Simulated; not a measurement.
NaBi:

```xyz
2
Lattice="3.4052 0.0000 0.0000 0.0000 3.4052 0.0000 0.0000 0.0000 4.8671" Properties=species:S:1:pos:R:3 pbc="T T T"
Bi    0.0000    0.0000    0.0000
Na    1.7026    1.7026    2.4336
```

The cell is a database's computed one.

* Program: an electronic-structure code
* Task: relaxation of cell and atoms
* Functional: BLYP
* Dispersion: D3(BJ)
* Potentials or basis: built-in PAW
* Cutoff: 420 eV (not typed: the program's choice for these potentials)
* k mesh: 8 × 8 × 6
* Occupations: fermi-dirac, width 0.05 eV
* Spin: no spin polarisation

At the start: volume 28.22 Å³/atom.

Problem. How do energy, volume and symmetry change on relaxing?

Solution. It ends after 5 steps and the volume is 26.11 Å³/atom (-7.5 %); space group P4/mmm (No. 123, to 0.05 Å).

Step by step:
```csv
step,energy change (eV),largest force (eV/Å),volume (Å³)
1,0.0000,0.0000,56.44
2,-0.0331,0.0000,53.53
3,-0.0391,0.0000,51.92
4,-0.0393,0.0000,52.22
5,-0.0386,0.0000,52.22
```

Final structure:
```
CELL_PARAMETERS angstrom
3.36938 0.00000 0.00000
0.00000 3.36938 0.00000
0.00000 0.00000 4.59953
ATOMIC_POSITIONS crystal
Bi 0.00000 0.00000 0.00000
Na 0.50000 0.50000 0.50000
```

Caveat: the plane-wave basis is chosen anew once the cell has moved, so the energies of steps on either side of that aren't comparable; the PAW data sets come from PBE, with cores solved anew for the run's functional, which leaves a small shift of forces and pressure.

The BLYP+D3(BJ) cell relaxation behind this (2 atoms in its input) took 11 s of wall time on 2 threads of Intel Xeon at 2.5 GHz (Skylake/Cascade Lake), with a peak memory of 0.4 GiB. Command: `dft run input.yaml --threads 2 --pin off --max-ram 5632MiB --backend cpu --events-out ev --progress --plain --runs-dir out`. The host was shared, so the time is rough. The program was a development build.
